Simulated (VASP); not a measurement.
Runs of VASP 6.6.1 on ZrCu. It takes space group Pm-3m (No. 221, cubic). Conventional cell: a = 3.253 Å, b = 3.253 Å, c = 3.253 Å, α = 90.00°, β = 90.00°, γ = 90.00°. Around Zr (site symmetry m-3m) lie 8 Cu at 2.82 Å. Cu (site symmetry m-3m) is surrounded by 8 Zr at 2.82 Å. The cell comes from a database or a generator and needn't be the stable form of this composition.

```tsv
task	cell	cutoff (eV)	target pressure	gap on the mesh (eV)	pressure (GPa)
relaxation of cell and atoms	relaxed	600	-	none	0.0
single point	Pm-3m, 14.25 Å³/atom	520	-	none	30.1
single point	Pm-3m, 15.88 Å³/atom	520	-	none	(a)
single point	Pm-3m, 16.77 Å³/atom	520	-	none	0.3
relaxation of cell and atoms	relaxed to 30 GPa	600	30 GPa	none	30.0
```

Alike in all rows: level PBEsol; potentials or basis VASP PAW PBE potentials, release 64 (Zr_sv, Cu); no spin polarisation; k mesh 14 × 14 × 14; smearing gaussian 0.1 eV.

Q: Fill in the values left out.

A: (a) 8.3.

Caveats: the PAW data sets were made with another functional, which shifts forces and pressure a little; the pressure on the cell as given is tens of GPa (some runs); the cell is relaxed towards a set pressure, so the enthalpy falls and the energy may rise (some runs).

A k mesh can miss the band edges, and the runs leave out spin-orbit coupling on Zr.

A gap of «none» marks a metal or a gap under the smearing width.

Wall time of the runs with 2 atoms in the input: PBEsol single point (3 runs), 16 to 20 s each; PBEsol cell relaxation (2 runs), 36 s to 1.9 min each. They ran on one MPI rank of Intel Xeon 6975P-C (Granite Rapids). Launch command: `mpirun -np 1 vasp_std > vasp.out`. Each time covers all that its run computed. The hosts were shared, so the times are rough.
